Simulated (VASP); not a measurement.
Crystal: YSb.

```
Sb Y
1.0
     0.00000    3.09500    3.09500
     3.09500    0.00000    3.09500
     3.09500    3.09500    0.00000
Sb Y
1 1
Direct
  0.00000 0.00000 0.00000
  0.50000 0.50000 0.50000
```

```yaml
Program: VASP 6.6.1
Task: relaxation of cell and atoms
Functional: vdW-DF
Potentials_or_basis: VASP PAW PBE potentials, release 64 (Sb, Y_sv)
Cutoff: 600 eV
k_mesh: 8 × 8 × 8
Occupations: fermi-dirac, width 0.05 eV
Spin: no spin polarisation
```

At the start: pressure 2.9 GPa; volume 29.65 Å³/atom.

How do energy, volume and symmetry change on relaxing?

Over 3 steps the energy falls by 12.8 meV/atom and the volume is 31.10 Å³/atom (+4.9 %); space group Fm-3m (No. 225, to 0.05 Å).

Step by step:
```tsv
step	energy change (eV)	largest force (eV/Å)	pressure (GPa)	volume (Å³)
1	0.0000	0.0000	2.95	59.29
2	-0.0160	0.0000	-1.57	64.10
3	-0.0256	0.0000	0.00	62.20
```

Final structure:
```
Sb Y
1.0
     0.00000    3.14474    3.14474
     3.14474    0.00000    3.14474
     3.14474    3.14474    0.00000
Sb Y
1 1
Direct
  0.00000 0.00000 0.00000
  0.50000 0.50000 0.50000
```

Caveat: the PAW data sets were made with another functional, which shifts forces and pressure a little.

Run time: the vdW-DF cell relaxation behind this (2 atoms in its input) took 5.3 min (wall time) on one MPI rank of Intel Xeon Platinum 8259CL (Skylake/Cascade Lake). Launch command: `mpirun -np 1 vasp_std > vasp.out`. The host was shared, so the time is rough.
